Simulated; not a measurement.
CsO2: strain energy, fitted

CsO2, I4/mmm, a = 4.323 Å, c = 7.175 Å. The structure is a COD entry; whether it is the stable form wasn't checked. The program: PBEsol, PAW, 420 eV, Γ-centred 8×8×6 mesh on 6 atoms, Gaussian smearing 0.10 eV; collinear spin, largest moment 0.3 μB. Series: biaxial strain in the a-b plane, c and atoms relaxed; x is the strain in per cent. y is the free energy over the unstrained cell, V0 = 22.350 Å³/atom.

| x (%) | y (meV/atom) |
| --- | --- |
| -3.0 | ? |
| -2.0 | 3.45 |
| -1.0 | 0.86 |
| 0.0 | 0.00 |
| 1.0 | 0.68 |
| 2.0 | 2.73 |
| 3.0 | 5.88 |

Problem. Fit y = c2 x² + c3 x³ to the other rows, turn c2 into a modulus, and predict the missing energy.

Solution. Least squares on the rows shown. y = 0.7771 x² − 0.04194 x³. In eV per unit strain² c2 is 7.771; M is the biaxial modulus (E = M V0 ε²): 7.771 × 160.2 / (22.350) = 56 GPa. At x = -3.0 the fit asked for gives 8.13 meV/atom. The run gave 8.09 meV/atom, so the fit is 0.04 meV/atom too high, within twice the rms miss on the fitted rows (0.04 meV/atom).

Wall time of the runs with 6 atoms in the input, where recorded: PBEsol single point, 51 s on one thread of Arm Neoverse V1; PBEsol cell relaxation (6 runs), 2.3 to 2.8 min each on one thread of Arm Neoverse V2. This isn't a like-for-like benchmark. The hosts were shared, so the times are rough. The program was a development build.
